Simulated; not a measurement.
Crystal: CsFe2As2.

```
CELL_PARAMETERS angstrom
-1.83584 1.83584 8.00644
1.83584 -1.83584 8.00644
1.83584 1.83584 -8.00644
ATOMIC_POSITIONS crystal
Cs 0.00000 0.00000 0.00000
As 0.34437 0.34437 0.00000
As 0.65563 0.65563 0.00000
Fe 0.25000 0.75000 0.50000
Fe 0.75000 0.25000 0.50000
```

The cell is a database's computed one.

| Property | Result |
| --- | --- |
| Program | unnamed code |
| Task | single point |
| Functional | PBE |
| Potentials or basis | built-in PAW |
| Cutoff | 420 eV (not typed: the program's choice for these potentials) |
| k mesh | 10 × 10 × 10 |
| Occupations | fermi-dirac, width 0.05 eV |
| Spin | collinear spin, ferromagnetic start |
| Starting moments | [0.0, 0.0, 0.0, 3.0, 3.0] μB |

On this cell: pressure -0.1 GPa; largest force 0.502 eV/Å; net moment 2.11 μB per cell; site moments Cs -0.01; As -0.08; Fe +1.20 μB; band gap on the k mesh none (metal or under the smearing width).

The same run follows on a disturbed copy (atoms moved at random, drawn with an rms of 0.05 Å):

```
CELL_PARAMETERS angstrom
-1.83584 1.83584 8.00644
1.83584 -1.83584 8.00644
1.83584 1.83584 -8.00644
ATOMIC_POSITIONS crystal
Cs 0.00815 0.00663 0.00696
As 0.34756 0.34076 0.99486
As 0.67217 0.65335 0.01309
Fe 0.24529 0.74710 0.49413
Fe 0.74666 0.24635 0.48979
```

**Question.** What does the disturbed cell give?

**Answer.** The energy (extrapolated to zero smearing) moves by +9.5 meV/atom; pressure -0.3 GPa; largest force 0.779 eV/Å; net moment 2.21 μB per cell; site moments Cs -0.01; As -0.09, -0.08; Fe +1.24, +1.26 μB; band gap on the k mesh none (metal or under the smearing width).

Forces in eV/Å, atoms in the order of the input:
```
Cs  -0.039  0.024 -0.086
As   0.100 -0.155 -0.757
As  -0.036 -0.536  0.411
Fe  -0.122  0.520  0.497
Fe   0.097  0.146 -0.065
```

Stress tensor (GPa, compression positive):
```
 0.18 -0.01  0.28
-0.01  1.11  0.57
 0.28  0.57 -2.15
```

Caveats: only a ferromagnetic start was run, and an antiferromagnetic order may lie lower in energy.

Cost: of two timed runs behind this (PBE single point; inputs of 5 atoms), the shorter needed 59 s of wall time and the longer 7 min, on 2 threads of Arm Neoverse V2. Launch command: `dft run input.yaml --threads 2 --pin off --max-ram 5120MiB --backend cpu --events-out ev --progress --plain --runs-dir out`. The hosts were shared, so the times are rough. The program was a development build.
